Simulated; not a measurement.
Vacancy hop by nudged elastic band: CsBr

Run with:

```bash
dft run input.yaml --threads 4 --pin off --max-ram 8192MiB --backend cpu --events-out ev --progress --plain --runs-dir out
```

The input file (plane waves):

```yaml
crystal:
  lattice:
    - [8.636212, 0.0, 0.0]
    - [0.0, 8.636212, 0.0]
    - [0.0, 0.0, 8.636212]
  atoms:
    - { symbol: Cs, position: [0.00065407, 0.00216449, 0.00198584] }
    - { symbol: Br, position: [0.24663355, 0.24936672, 0.24882543] }
    - { symbol: Cs, position: [0.00315779, -0.00086342, 0.49922291] }
    - { symbol: Br, position: [0.24959252, 0.24789658, 0.74915633] }
    - { symbol: Cs, position: [-0.00432578, 0.50171403, -0.00349519] }
    - { symbol: Br, position: [0.24814145, 0.7505298, 0.24948851] }
    - { symbol: Cs, position: [-0.00062387, 0.49715178, 0.50035787] }
    - { symbol: Br, position: [0.25366234, 0.7497458, 0.74894547] }
    - { symbol: Cs, position: [0.50062423, 0.00036002, -0.00076093] }
    - { symbol: Br, position: [0.74977914, 0.25079756, 0.25055888] }
    - { symbol: Cs, position: [0.50214703, 9.299e-05, 0.50043812] }
    - { symbol: Br, position: [0.75219155, 0.24733834, 0.74830888] }
    - { symbol: Cs, position: [0.49903037, 0.50216956, -0.0009872] }
    - { symbol: Br, position: [0.75470248, 0.75639904, 0.24795021] }
    - { symbol: Cs, position: [0.49917283, 0.49697247, 0.50183382] }
kpoints:
  mp_grid: { grid: [2, 2, 2] }
magnetization:
  spin_polarized: false
scf:
  occupations: { method: fermi_dirac, width: 0.1 }
hamiltonian:
  pseudopotentials: { kind: paw }
  xc: lda
basis:
  ecutwfc: 420
neb:
  images: 5
  relax_end_points: true
  climbing: true
  f_tol: 0.05
  max_iterations: 40
  order_check: false
  final_atoms:
    - { symbol: Cs, position: [0.00065407, 0.00216449, 0.00198584] }
    - { symbol: Br, position: [0.24663355, 0.24936672, 0.24882543] }
    - { symbol: Cs, position: [0.00315779, -0.00086342, 0.49922291] }
    - { symbol: Br, position: [0.24959252, 0.24789658, 0.74915633] }
    - { symbol: Cs, position: [-0.00432578, 0.50171403, -0.00349519] }
    - { symbol: Br, position: [0.24814145, 0.7505298, 0.24948851] }
    - { symbol: Cs, position: [-0.00062387, 0.49715178, 0.50035787] }
    - { symbol: Br, position: [0.25366234, 0.7497458, 0.74894547] }
    - { symbol: Cs, position: [0.50062423, 0.00036002, -0.00076093] }
    - { symbol: Br, position: [0.74977914, 0.25079756, 0.25055888] }
    - { symbol: Cs, position: [0.50214703, 9.299e-05, 0.50043812] }
    - { symbol: Br, position: [0.75219155, 0.24733834, 0.74830888] }
    - { symbol: Cs, position: [0.49903037, 0.50216956, -0.0009872] }
    - { symbol: Br, position: [0.75333785, 0.75013805, -0.2505158] }
    - { symbol: Cs, position: [0.49917283, 0.49697247, 0.50183382] }
```

Origin of the cell: a database entry, scaled a little.

The cell is 2×2×2 cells of CsBr with one Br taken out; atom 14 (Br) hops into the empty site, 4.30 Å away before the end points are relaxed. All atoms were shaken by about 0.02 Å first.

Output (shortened):

```
SCF iter   1: F=—  HF=-62920.903564 eV  Δρ=4.63e-3  dr2=5.50e-1
SCF iter   2: F=—  HF=-62920.753233 eV  Δρ=3.03e-3  dr2=1.38e-1
SCF iter   3: F=—  HF=-62920.739286 eV  Δρ=1.30e-3  dr2=5.15e-2
[… 3 lines left out …]
SCF iter   7: F=—  HF=-62920.730946 eV  Δρ=8.45e-6  dr2=1.16e-6
SCF iter   8: F=—  HF=-62920.730946 eV  Δρ=2.29e-6  dr2=1.58e-7
SCF iter   9: F=-62920.730946 eV  HF=-62920.730946 eV  Δρ=9.25e-7  dr2=4.33e-8
NEB iter   1: max|band force component| = 5.972e-1 eV/Å  barrier→ = 0.7245 eV  barrier← = 0.7245 eV  Δτ_max = 0.2000 Å  (77 SCF iters)
NEB iter   2: max|band force component| = 4.423e-2 eV/Å  barrier→ = 0.4124 eV  barrier← = 0.4125 eV  CI = image 3  Δτ_max = 0.0150 Å  (48 SCF iters)
NEB iter   3: max|band force component| = 3.274e-2 eV/Å  barrier→ = 0.4105 eV  barrier← = 0.4106 eV  CI = image 3  Δτ_max = 0.0000 Å  (7 SCF iters)
--- NEB band (7 images, 3 band iterations, 132 SCF iterations, 36 more in tests of the images' electronic states and relaxations of end points) ---
  forward barrier  = 0.410545 eV
  backward barrier = 0.410556 eV
  lagrangian_above_aufbau_ev (what the smearing adds, to first order; not taken off the barriers): saddle image -0.050902 eV, end points -0.068263 and -0.068258 eV
  climbing image's point = of an order that was not read
  energies are F+E_penalty+E_count in eV, relative to image 0
  image     s (Å)  Δ vs image 0  max|band force component| (eV/Å)
      0    0.0000      0.000000                                 —
      1    0.7122      0.114658                          3.274e-2
      2    1.4243      0.315068                          3.004e-2
  *   3    2.1333      0.410545                          8.650e-3
      4    2.8443      0.314546                          3.018e-2
      5    3.5564      0.114138                          3.219e-2
      6    4.2686     -0.000011                                 —
```

The converged band:

```tsv
image	path over all atoms (Å)	ΔF (eV)	Br x	y	z (Å)
0	0.00	0.000	6.48	6.48	2.15
1	0.71	0.115	6.48	6.48	1.43
2	1.42	0.315	6.48	6.48	0.73
3	2.13	0.411	6.48	6.48	0.00
4	2.84	0.315	6.48	6.48	-0.74
5	3.56	0.114	6.48	6.48	-1.44
6	4.27	0.000	6.48	6.47	-2.16
```

Relaxed start, forces in eV/Å:

```xyz
15
Lattice="8.636 0.000 0.000 0.000 8.636 0.000 0.000 0.000 8.636" Properties=species:S:1:pos:R:3:forces:R:3 pbc="T T T" image=0
Cs    0.039    0.041    0.035    0.002    0.001    0.000
Br    2.160    2.159    2.154    0.001    0.001    0.000
Cs    0.044    0.035    4.278    0.000    0.003   -0.002
Br    2.162    2.159    6.473    0.000    0.000    0.000
Cs    0.035    4.285    0.029    0.005   -0.003    0.003
Br    2.161    6.477    2.154    0.002    0.000    0.000
Cs    0.037    4.280    4.275    0.002   -0.001   -0.002
Br    2.163    6.477    6.472   -0.001    0.001    0.000
Cs    4.284    0.039    0.031   -0.002    0.003    0.002
Br    6.478    2.163    2.155    0.001   -0.001   -0.001
Cs    4.289    0.036    4.276   -0.004    0.003   -0.002
Br    6.481    2.158    6.472   -0.001    0.001    0.001
Cs    4.282    4.286    0.034   -0.002   -0.004    0.002
Br    6.482    6.483    2.152   -0.003   -0.003    0.001
Cs    4.281    4.279    4.280   -0.001   -0.001   -0.003
```

Highest image (3), forces in eV/Å:

```xyz
15
Lattice="8.636 0.000 0.000 0.000 8.636 0.000 0.000 0.000 8.636" Properties=species:S:1:pos:R:3:forces:R:3 pbc="T T T" image=3
Cs    0.170    0.170   -0.002   -0.008   -0.009   -0.001
Br    2.161    2.158    2.214    0.000    0.000    0.004
Cs    0.079    0.069    4.315    0.003    0.005    0.000
Br    2.161    2.158    6.414    0.000    0.000   -0.004
Cs    0.168    4.151   -0.007   -0.005    0.005    0.001
Br    2.161    6.477    2.165    0.000    0.000    0.006
Cs    0.074    4.241    4.312    0.005   -0.004    0.001
Br    2.163    6.476    6.462   -0.001    0.001   -0.005
Cs    4.152    0.169   -0.005    0.006   -0.006    0.000
Br    6.479    2.159    2.166    0.001   -0.001    0.005
Cs    4.251    0.072    4.313   -0.006    0.005    0.000
Br    6.480    2.157    6.461    0.000    0.001   -0.005
Cs    4.150    4.152   -0.002    0.008    0.006   -0.001
Br    6.479    6.478   -0.004    0.000    0.000    0.000
Cs    4.246    4.243    4.316   -0.004   -0.004   -0.001
```

Relaxed end, forces in eV/Å:

```xyz
15
Lattice="8.636 0.000 0.000 0.000 8.636 0.000 0.000 0.000 8.636" Properties=species:S:1:pos:R:3:forces:R:3 pbc="T T T" image=6
Cs    0.039    0.038   -0.037    0.002    0.001   -0.004
Br    2.160    2.157    2.155    0.001    0.000    0.000
Cs    0.043    0.030    4.352    0.000    0.003    0.002
Br    2.160    2.156    6.474    0.001    0.001    0.000
Cs    0.034    4.283   -0.045    0.004   -0.003   -0.001
Br    2.159    6.476    2.154    0.001   -0.001    0.001
Cs    0.037    4.275    4.348    0.002   -0.001    0.003
Br    2.164    6.474    6.473   -0.002    0.000    0.000
Cs    4.284    0.036   -0.041   -0.002    0.002   -0.002
Br    6.478    2.157    2.156    0.001    0.000   -0.001
Cs    4.288    0.033    4.350   -0.003    0.002    0.002
Br    6.479    2.155    6.473    0.000    0.001    0.001
Cs    4.280    4.282   -0.038   -0.001   -0.004   -0.003
Br    6.482    6.474   -2.162   -0.001    0.000    0.000
Cs    4.282    4.276    4.353   -0.001    0.000    0.001
```

Barrier of this path: 0.41 eV forwards, 0.41 eV backwards, after 3 band iterations.

Caveats: no moments, though an odd count or open d shells may carry them; the k mesh is coarse if the cell is a metal; a small cell with a neutral vacancy and no spin, whose shape can make like sites unlike; the cell is held at a rescaled volume, and strain moves barriers; the hop was drawn among near neighbours and need not be the easiest path; few images and a loose tolerance, and neither the top nor the ends were tested for their order.

It ran for 90 s on 4 threads of Intel(R) Xeon(R) Platinum 8488C (Sapphire Rapids) (shared host), peak memory 2.4 GiB, from the program's own first density.
